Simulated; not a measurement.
Run on NbIr (P4/mmm) — total moment held at 0.8 μB

All numbers below come from DFT, PBE, all-electron PAW with datasets made for the crystal, scalar-relativistic.

Command: `dft run input.yaml --threads 1 --pin off --max-ram 3072MiB --backend cpu --events-out ev --progress --plain --runs-dir out`

```yaml
crystal:
  lattice:
    - [2.850347435, 0.0, 0.0]
    - [0.0, 2.850347435, 0.0]
    - [0.0, 0.0, 3.861]
  atoms:
    - { symbol: Nb, position: [0.5, 0.5, 0.5], spin: 0.4 }
    - { symbol: Ir, position: [0.0, 0.0, 0.0], spin: 0.4 }
magnetization:
  spin_polarized: true
  initial_magnetization: 0.8
  spin_locking: { lock_magnetization: hard }
kpoints:
  mp_grid: { grid: [10, 10, 8] }
scf:
  occupations: { method: fermi_dirac, width: 0.08 }
  lower_state_search: "off"
hamiltonian:
  xc: pbe
  pseudopotentials: { kind: all_electron, datasets: crystal }
output:
  forces: true
  stress: true
  eigenvalues: false
```

Log:

```
settings of this run that can trade accuracy for cost: output.eigenvalues: false. Do not mix this run's numbers with those of runs without the same settings; the input reference describes each key
hamiltonian.pseudopotentials.datasets: crystal makes datasets for this crystal and solves the spheres of its atoms anew in each pass: cutoff 260.0 eV, the density's 1040.0 eV; for an error of 0.50 meV an atom under PBE, 1.0 meV for the cell; an energy difference from a run of another recipe may be off by several times the error for the cell, under r2SCAN by more, where some 0.1 meV an atom stays a …
band count auto-derived: 21 (N_el = 30.0; filled up to band 16; 20 by the electrons, moments and atoms)
Engine: dft
Pseudopotentials: kind: all_electron
Pseudopotential: Nb, paw, valence charge 13, recommended cutoff 260 eV (normal), crystal/all_electron/pbe/scalar/gaussian/Nb, Koelling and Harmon's equation, gaussian nucleus
Pseudopotential: Ir, paw, valence charge 17, recommended cutoff 260 eV (normal), crystal/all_electron/pbe/scalar/gaussian/Ir, Koelling and Harmon's equation, gaussian nucleus
Functional definition: PBE
  parameter kappa = 0.804
  parameter beta = 0.06672455060314922
  exchange = pbe_x(kappa = kappa, mu = beta*pi^2/3)
  correlation = pbe_c(beta = beta)
Crystal: 2 atoms, lattice volume = 31.369 Å³
Basis set: ecut = 260 eV, 311 PW (Γ), exchange–correlation on 30×30×48 points (8 copies of the dense FFT grid, shifted against one another)
Bands: 21, of which v1, the nominal top of the filled ones, is band 15 counted from 1 (14 counted from 0)
Symmetry: 16 space group operations
Space group: P4/mmm (ITA 123), of the structure as read, at distance tolerance 3.2e-5 Å
Magnetic group: BNS 123.339 (UNI 999), of the structure as read, at distance tolerance 3.2e-5 Å
k-points: 105 of 800
Non-local potential: Nb, projectors of the file, l = 0: 2, l = 1: 2, l = 2: 2
Non-local potential: Ir, projectors of the file, l = 0: 2, l = 1: 2, l = 2: 2
PAW form: soft (Blöchl's): semilocal exchange-correlation on the pseudo side does not see the compensation charge
PAW one-centre angular grid: Nb, 590 points (default); XC on its mesh's 1889 points in the sphere
PAW one-centre angular grid: Ir, 590 points (default); XC on its mesh's 1817 points in the sphere
Initial density: superposition of atomic densities (chi_scale 0.1, normalization cell)
Starting moments: Σ|m| = 0.8 μB on 2 of 2 sites
Initial wavefunctions: pseudopotential atomic-orbital guess
Functional: x = pbe(κ = 0.804, μ = 0.2195149727645171), c = pbe(β = 0.06672455060314922)
iter 1 solved again at ethr=1.38e-2 eV; its pass at ethr=1.00e-1 eV (dr2=4.14e0 eV) is discarded
SCF iter   1: F=—  HF=-588973.835291 eV  |F-HF|=—  |Δ(HF+E_count)|=         —  Δρ=6.53e-2 (↑6.53e-2 ↓5.06e-2)  dr2=4.28e0  dr2_m=2.49e-2  M=0.800 μB ∫|m|=0.800 μB  β_m=0.30  ethr=1.38e-2  ⟨swp⟩=2.1  Hψ=22815  notcnv=0
preconditioner: auto → none  [metal: Δε(μ)=0.005 eV  Ē_g=7.872 eV  σ=0.080 eV  W_gap=0.01  n_scr=6 (ndim 8)  ℏωp=24.8 eV  f_vac=0.000  D(μ)=1.69/eV (n_scr^D=18)  sad-step TF]
SCF iter   2: F=—  HF=-588973.384450 eV  |F-HF|=—  |Δ(HF+E_count)|=   4.51e-1  Δρ=4.92e-2 (↑4.92e-2 ↓3.80e-2)  dr2=2.44e0  dr2_m=1.46e-2  M=0.800 μB ∫|m|=0.800 μB  β_m=0.65  ethr=1.38e-2  ⟨swp⟩=2.0  Hψ=8820  notcnv=0
[...]
SCF iter  10: F=—  HF=-588972.628852 eV  |F-HF|=—  |Δ(HF+E_count)|=   9.10e-7  Δρ=3.60e-5 (↑2.00e-5 ↓3.60e-5)  dr2=8.76e-7  dr2_m=7.77e-8  M=0.800 μB ∫|m|=0.800 μB  β_m=0.80  ethr=7.89e-9  ⟨swp⟩=2.7  Hψ=7985  notcnv=0
iter 11 did not close the SCF: its close was put off for a magnetic moment that had not settled (scf_convergence_deferred on its scf_iter line)
SCF iter  11: F=-588972.628852 eV  HF=-588972.628852 eV  |F-HF|=1.35e-8  |Δ(HF+E_count)|=   2.24e-7  Δρ=5.60e-6 (↑1.41e-6 ↓5.60e-6)  dr2=1.73e-8  dr2_m=2.35e-9  M=0.800 μB ∫|m|=0.800 μB  β_m=0.87  ethr=2.92e-9  ⟨swp⟩=3.0  Hψ=8554  notcnv=0
SCF iter  12: F=-588972.628852 eV  HF=-588972.628852 eV  |F-HF|=2.33e-10  |Δ(HF+E_count)|=  3.49e-10  Δρ=4.48e-7 (↑4.48e-7 ↓3.89e-7)  dr2=7.05e-11  dr2_m=2.58e-11  M=0.800 μB ∫|m|=0.800 μB  ethr=5.78e-11  ⟨swp⟩=3.0  Hψ=8840  notcnv=0
SCF 1 converged in 12 iterations: F = -588972.628865 eV  dr2 = 7.05e-11
[...]
Spin contamination: -0.0177 ħ² per cell (⟨S²⟩ above its minimum at these occupations)
Per-site moments (μB) at R_I (Å): [(0.3965407549699088, 1.151242384245639), (0.20246270876075767, 1.151242384245639)]
Free energy (F): -588972.628865 eV
Harris-Foulkes:  -588972.628865 eV  (|F-HF|=2.33e-10)
Internal energy: -588972.589029 eV  (E = F + TS)
E sigma→0 (E₀):  -588972.608947 eV
Entropy (-TS):   -0.039836 eV (-19.918 meV/atom)
Past the cutoff: the bands carry plane waves up to 1.75 times it, of which those up to 1.5 times it add -0.000483 eV an atom, each by itself; the spheres take 0.000291 eV an atom off the energy for waves past 1.75 times it
By the cutoff:   a pressure is off by up to 0.007 GPa (1.2 times the spheres' own share and the shells' term, over an atom's volume, and 0.004 GPa: a bound that held against runs at twice the plane waves)
Past the cutoffs: a stress includes 0.0007 GPa for waves and charges beyond them, in addition to the slope of what the spheres take
In the spheres:  the bands' charges fall short by 5.2e-7 e at most (sound up to 1e-3)
Fermi energy:    25.933492 (↑ 26.281309, ↓ 25.585674) eV
--- Per-component energies (eV) ---
  E_band       = -39.457714
  E_kinetic    = 415.653202
  E_local      = -1288.046781  (includes V_loc(G=0)·N_el)
  E_nonlocal   = 246.698754
  E_hartree    = 739.215544
  E_xc         = -162.290748
  E_vxc        = -210.492380  (∫ρ·V_xc dr)
  E_paw        = -591877.281006  (= ΣΔE_a)
  E_vpaw       = -7407.255548  (= ΣTr[D̂ρ^β])
  E_ewald      = -3772.092111
  E_smearing   = -0.039836  (= −TS)
  E_closure    = 6725.554117  (closes the sum)
  Σ components = -588972.628865   (vs F -588972.628865, Δ=0.00e0)
  The terms above E_closure are by the made datasets' own strengths, without shells solved beside the bands.
--- Forces (eV/Å), atoms counted from 1 ---
  atom   1  Nb     0.00000000     0.00000000     0.00000000
  atom   2  Ir     0.00000000     0.00000000     0.00000000
  max |Σ_I F_I| component: 9.86e-32 eV/Å
--- Stress (GPa, compression-positive) ---
        7.782574       0.000000       0.000000
        0.000000       7.782574       0.000000
        0.000000       0.000000       7.948798
  P = ⅓ Tr σ = 7.8380 GPa (78.380 kbar)
settings of this run that can trade accuracy for cost: output.eigenvalues: false. Do not mix this run's numbers with those of runs without the same settings; the input reference describes each key
```

Site moments (μB): Nb1 0.40, Ir2 0.20. Cell moment 0.80 μB.

The magnetic group in the log treats spin as a scalar label, without spin–orbit coupling.

The runs typed with the search for lower states off end where their start leads. Spin–orbit coupling is left out although heavy atoms are present. These are results for the start and cell typed. The real compound can order otherwise, in a larger cell, or not at all, since semilocal functionals at zero temperature often overstate magnetism.

It took 53 s on 1 thread of Intel(R) Xeon(R) Platinum 8259CL CPU @ 2.50GHz (Skylake/Cascade Lake) (shared host), peak memory 0.86 GiB.
